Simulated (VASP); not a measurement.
TiS:

```
Ti S
1.0
     3.26717    0.00000    0.00000
    -1.63359    2.82945    0.00000
     0.00000    0.00000    3.21706
Ti S
1 1
Direct
  0.66667 0.33333 0.00000
  0.00000 0.00000 0.50000
```

The cell comes from a database or a generator and needn't be the stable form of this composition.

```yaml
Program: VASP 6.6.1
Task: single point
Functional: PBE
Potentials_or_basis: VASP PAW PBE potentials, release 64 (Ti_sv, S)
Cutoff: 520 eV
k_mesh: 9 × 9 × 8
Occupations: fermi-dirac, width 0.05 eV
Spin: no spin polarisation
```

On this cell: pressure 0.3 GPa; largest force under 0.003 eV/Å; band gap on the k mesh none (metal or under the smearing width).

The same run follows on a disturbed copy (atoms moved at random, drawn with an rms of 0.05 Å):

```xyz
2
Lattice="3.2672 0.0000 0.0000 -1.6336 2.8295 0.0000 0.0000 0.0000 3.2171" Properties=species:S:1:pos:R:3 pbc="T T T"
Ti    1.6452    0.9119   -0.0008
S     0.0022   -0.0213    1.5828
```

Problem. What does the disturbed cell give?

Solution. The energy (extrapolated to zero smearing) moves by +1.6 meV/atom; pressure 0.3 GPa; largest force 0.224 eV/Å; band gap on the k mesh none (metal or under the smearing width).

Forces in eV/Å, atoms in the order of the input:
```
Ti  -0.093  0.097 -0.179
S    0.093 -0.097  0.179
```

Stress tensor (GPa, compression positive):
```
 0.58 -0.22  0.05
-0.22  0.11 -0.05
 0.05 -0.05  0.24
```

Timing: of two timed runs behind this (PBE single point; inputs of 2 atoms), the shorter needed 13 s of wall time and the longer 86 s, on one MPI rank of Intel Xeon Platinum 8488C (Sapphire Rapids). Launch command: `mpirun -np 1 vasp_std > vasp.out`. The hosts were shared with other jobs.
